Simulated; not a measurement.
Runs of the program on Ac. Symmetry: Fm-3m, No. 225, cubic system. The conventional cell has a = 5.311 Å, b = 5.311 Å, c = 5.311 Å, α = 90.00°, β = 90.00°, γ = 90.00°. Ac (site symmetry m-3m) has 12 Ac at 3.76 Å as nearest neighbours.

```csv
task,level,potentials or basis,spin,cell,k mesh,cutoff (eV),smearing,basis error allowed,pressure (GPa)
relaxation of cell and atoms,PBEsol+D4,"all-electron LAPW, relativistic spinors","non-collinear, random start, SOC",relaxed,7 × 7 × 7,-,methfessel-paxton 0.05 eV,0.002 eV/atom,0.0
band structure,PBEsol,"all-electron LAPW, inner shells corrected to Dirac's equation",off,as given,9 × 9 × 9,115,fermi-dirac 0.05 eV,0.001 eV/atom,3.8
band structure,LDA,"all-electron LAPW, scalar-relativistic",off,as given,9 × 9 × 9,115,fermi-dirac 0.05 eV,0.001 eV/atom,(a)
band structure,PBEsol,"all-electron LAPW, scalar-relativistic",off,as given,9 × 9 × 9,115,fermi-dirac 0.05 eV,0.001 eV/atom,3.8
band structure,r2SCAN,"all-electron LAPW, scalar-relativistic",off,as given,9 × 9 × 9,116,fermi-dirac 0.05 eV,0.001 eV/atom,6.3
band structure,PBEsol,"all-electron LAPW, non-relativistic",off,as given,9 × 9 × 9,114,fermi-dirac 0.05 eV,0.001 eV/atom,-7.8
band structure,PBEsol,"all-electron LAPW, scalar-relativistic",off,as given,7 × 7 × 7,115,fermi-dirac 0.05 eV,0.001 eV/atom,3.3
band structure,PBEsol,all-electron PAW datasets made for the crystal,off,as given,9 × 9 × 9,320,fermi-dirac 0.05 eV,-,3.8
```

Question: Fill in the values left out.

Answer: (a) 2.7.

Caveats: relativity is left out, which matters for the heavier elements (some runs); the k mesh is thin for a metal, which can move the energy by tens of meV per atom (some runs).

Not every run made on this cell is shown here.

Wall times: LDA band structure, 2.3 s; PBEsol band structure (5 runs), 2.5 to 4.6 s each; r2SCAN band structure, 3.9 s; PBEsol+D4 cell relaxation with spin-orbit coupling, 3.5 min. They ran on 2 threads of various AMD EPYC, Arm Neoverse and Intel Xeon processors. Launch command of the longest: `dft run input.yaml --threads 2 --pin off --max-ram 5120MiB --backend cpu --events-out ev --progress --plain --runs-dir out`. This isn't a like-for-like benchmark. The hosts were shared, so the times are rough. The program was a development build.
